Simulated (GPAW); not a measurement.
The system is PtSe2 (Sudovikovite).

```
Pt Se
1.0
     3.72400    0.00000    0.00000
    -1.86200    3.22508    0.00000
     0.00000    0.00000    5.06200
Pt Se
1 2
Cartesian
  0.0000 0.0000 0.0000
  1.8620 1.0750 3.7965
  0.0000 2.1501 1.2655
```

* Program: GPAW 26.7.0
* Task: relaxation of cell and atoms
* Functional: PBEsol
* Dispersion: D3
* Potentials or basis: PAW data sets generated in the run's folder for this functional
* Cutoff: 600 eV
* Basis: pw
* k mesh: 7 × 7 × 5
* Occupations: fermi-dirac, width 0.05 eV
* Spin: no spin polarisation

At the start: pressure -0.3 GPa; volume 20.27 Å³/atom.

**Question.** Where does the relaxation end?

**Answer.** Over 11 steps the energy falls by 36.1 meV/atom and the volume is 18.76 Å³/atom (-7.4 %); space group P-3m1 (No. 164, to 0.05 Å).

The path:
```tsv
step	energy change (eV)	largest force (eV/Å)	pressure (GPa)	volume (Å³)
1	0.0000	0.4367	-0.32	60.80
2	-0.0060	0.3738	-0.70	60.76
3	-0.0396	0.1346	-3.22	60.00
4	-0.0499	0.2392	-3.27	59.39
5	-0.0724	0.4205	-1.57	57.14
6	-0.0822	0.2717	-0.39	56.78
7	-0.0904	0.0149	1.29	56.35
8	-0.0936	0.0251	1.55	56.20
9	-0.1053	0.1037	1.35	55.97
10	-0.1078	0.0564	0.56	56.12
11	-0.1082	0.0124	0.07	56.27
```

Final structure:
```
Pt Se
1.0
     3.75610    0.00000    0.00000
    -1.87805    3.25288    0.00000
     0.00000    0.00000    4.60556
Pt Se
1 2
Cartesian
  0.0000 0.0000 0.0000
  1.8780 1.0843 3.3508
  0.0000 2.1686 1.2547
```

Caveat: the real-space grid changes only in steps as the cell moves; pairwise dispersion overbinds metals, which lowers pressure and volume.

A run of the PBEsol+D3 cell relaxation behind this (3 atoms in its input) needed 6 min of wall time on one thread of AMD EPYC 7R43 (Zen 3). The host was shared with other jobs.
